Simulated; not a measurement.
A run of the program is set up as follows.

File input.yaml:

```yaml
crystal:
  lattice:
    - [3.6801875022, 0.0, 0.0]
    - [-1.8400937511, 3.1871358676, 0.0]
    - [0.0, 0.0, 6.02366704]
  atoms:
    - { symbol: As, position: [0.3333333333, 0.6666666667, 0.25] }
    - { symbol: As, position: [0.6666666667, 0.3333333333, 0.75] }
    - { symbol: Ti, position: [0.0, 0.0, 0.0] }
    - { symbol: Ti, position: [0.0, 0.0, 0.5] }
kpoints:
  mp_grid: { grid: [8, 8, 5] }
  band_path:
    path:
      - [0.0, 0.0, 0.0]
      - [0.5, 0.0, 0.0]
      - [0.3333333333, 0.3333333333, 0.0]
      - [0.0, 0.0, 0.0]
      - [0.0, 0.0, 0.5]
      - [0.5, 0.0, 0.5]
      - [0.3333333333, 0.3333333333, 0.5]
      - [0.0, 0.0, 0.5]
    npoints: 10
scf:
  occupations: { method: fermi_dirac, width: 0.05 }
hamiltonian:
  xc: lda
  pseudopotentials: { kind: all_electron, lapw: { basis_error: 0.002 } }
output:
  forces: true
  stress: true
  eigenvalues: true
```

Potentials or basis: all-electron LAPW, scalar-relativistic.

The run is started by

```sh
$ dft run input.yaml --threads 2 --pin off --max-ram 8192MiB --backend cpu --events-out ev --progress --plain --runs-dir out
```

Estimate the band gap along the path.

none (metal or under the smearing width).

Estimate the pressure.

-6.7 GPa.

Stress tensor (GPa, compression positive):
```
-7.11  0.00  0.00
 0.00 -7.11  0.00
 0.00  0.00 -6.02
```

Timing: the LDA band structure behind this (4 atoms in its input) took 19 s of wall time on 2 threads of Arm Neoverse V2, with a peak memory of 0.4 GiB. The host was shared, so the time is rough. The program was a development build.
